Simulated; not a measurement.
**Gradients around a point defect in ZnS with Se replacing S**

Defect: Se replacing S, neutral cell, 32 atoms; a supercell of ZnS (wurtzite type, P6_3mc) built from a COD entry, with the ions relaxed around the defect (PBE).

```cif
data_structure
_symmetry_space_group_name_H-M 'P 1'
_symmetry_Int_Tables_number 1
_cell_length_a 7.6220
_cell_length_b 7.6220
_cell_length_c 12.4680
_cell_angle_alpha 90.000
_cell_angle_beta 90.000
_cell_angle_gamma 120.000
_cell_volume 627.29
loop_
_atom_site_label
_atom_site_type_symbol
_atom_site_fract_x
_atom_site_fract_y
_atom_site_fract_z
_atom_site_occupancy
Zn1 Zn 0.16667 0.33333 0.99436 1
Zn2 Zn 0.16667 0.33333 0.50198 1
Zn3 Zn 0.16717 0.83359 0.00255 1
Zn4 Zn 0.16558 0.83279 0.50354 1
Zn5 Zn 0.66641 0.33283 0.00255 1
Zn6 Zn 0.66721 0.33442 0.50354 1
Zn7 Zn 0.66641 0.83359 0.00255 1
Zn8 Zn 0.66721 0.83279 0.50354 1
Zn9 Zn 0.33811 0.16189 0.25536 1
Zn10 Zn 0.33370 0.16630 0.75125 1
Zn11 Zn 0.33811 0.67622 0.25536 1
Zn12 Zn 0.33370 0.66741 0.75125 1
Zn13 Zn 0.82378 0.16189 0.25536 1
Zn14 Zn 0.83259 0.16630 0.75125 1
Zn15 Zn 0.83333 0.66667 0.25282 1
Zn16 Zn 0.83333 0.66667 0.75384 1
Se17 Se 0.16667 0.33333 0.18876 1
S18 S 0.16667 0.33333 0.68946 1
S19 S 0.16626 0.83313 0.18982 1
S20 S 0.16547 0.83274 0.69021 1
S21 S 0.66687 0.33374 0.18982 1
S22 S 0.66726 0.33453 0.69021 1
S23 S 0.66687 0.83313 0.18982 1
S24 S 0.66726 0.83274 0.69021 1
S25 S 0.33413 0.16587 0.44195 1
S26 S 0.33458 0.16542 0.93797 1
S27 S 0.33413 0.66827 0.44195 1
S28 S 0.33458 0.66916 0.93797 1
S29 S 0.83173 0.16587 0.44195 1
S30 S 0.83084 0.16542 0.93797 1
S31 S 0.83333 0.66667 0.43996 1
S32 S 0.83333 0.66667 0.94088 1
```

Atom numbers follow the list; atoms alike are taken as one site, whose name carries the number of the first.

The defect sits at fractional position (0.1667, 0.3333, 0.1888).

All values are calculated (DFT, PBE, plane waves and PAW, scalar-relativistic, 420 eV cutoff, Γ-centred 3×3×2 k-points, Fermi–Dirac smearing 0.01 eV), not measured.

C_Q = eQV_zz/h, which is 24.18 MHz for Q = 1 b and V_zz = 10²¹ V/m²; η = (V_xx − V_yy)/V_zz.

Moments used: Q(67Zn) = 122.0 mb; Q(33S) = -69.40 mb. A dash for C_Q marks nuclei without such a moment.

The last gradient column comes from a run on the pure host: its own cell of 4 atoms at the same lattice, PBE, 10×10×6 k-points, ions relaxed with PBE. Small differences can come from the two k-meshes.

Q: What gradients do the nuclei at and around the defect feel?

A: The run is not spin-polarised.

```tsv
site	atoms alike	distance (Å)	to the next image (Å)	V_zz (10²¹ V/m²)	η	C_Q (MHz)	V_zz (η) in the pure host
Se	1	0.00	7.62	1.48	0.00	–	S 0.19 (0.00)
Zn9	3	2.41	5.83	0.49	0.46	1.43	0.022 (0.00)
Zn1	1	2.42	8.00	0.80	0.00	2.37	0.022 (0.00)
S19	3	3.81	3.81	-1.18	0.55	1.98	0.19 (0.00)
S26	3	3.83	6.60	0.55	0.71	-0.917	0.19 (0.00)
S25	3	3.85	6.62	-0.38	0.99	0.630	0.19 (0.00)
Zn2	1	3.91	8.56	0.13	0.00	0.382	0.022 (0.00)
Zn3	3	4.46	4.46	-0.15	0.14	-0.453	0.022 (0.00)
Zn15	1	4.47	4.47	0.010	0.00	0.029	0.022 (0.00)
S32	1	5.38	5.38	0.22	0.00	-0.368	0.19 (0.00)
S31	1	5.40	5.40	0.28	0.00	-0.466	0.19 (0.00)
Zn4	3	5.47	5.47	-0.096	0.59	-0.283	0.022 (0.00)
Zn16	1	6.98	6.98	-0.13	0.00	-0.386	0.022 (0.00)
S20	3	7.29	7.29	0.13	0.11	-0.218	0.19 (0.00)
```

The nearest sites are listed, then the nearest (where missing) and the farthest of each element: 14 of 16 sites, with |V_zz| up to 0.20 on the others.

Against the pure host, among the host's own atoms, the gradient tensor moves most on S19 at 3.81 Å, by 1.09 along its most changed direction (V_zz from 0.19 to -1.18, now along another axis); on S20, the farthest listed (7.29 Å), it moves by 0.15. On S19, S26 and S25 the largest value lies along another axis than in the host, so the two V_zz can't be compared directly.

The impurity has 4 Zn at 2.41–2.42 Å.

The defect repeats with the cell of 32 atoms, so it feels its images. S19, Zn3, Zn15, S32, S31, Zn4 and Zn16 and others lie about as near to a second image as to the first, so V_zz and η there (zeros too) aren't those beside a lone defect. The relaxation keeps the site symmetry 3m of the start, so the impurity can move only along its axis; a start off the site could end lower. Where η is near 1 the sign of V_zz means little.

The relaxation (4 steps) took 6.5 min of wall time (6.5 min of CPU time) and 1.4 GiB at its peak, on 1 thread of Arm Neoverse V1 (aarch64; 8 cores open to the job, memory cap 3.0 GiB, no GPU), a shared host with a load of 0.2 a core.
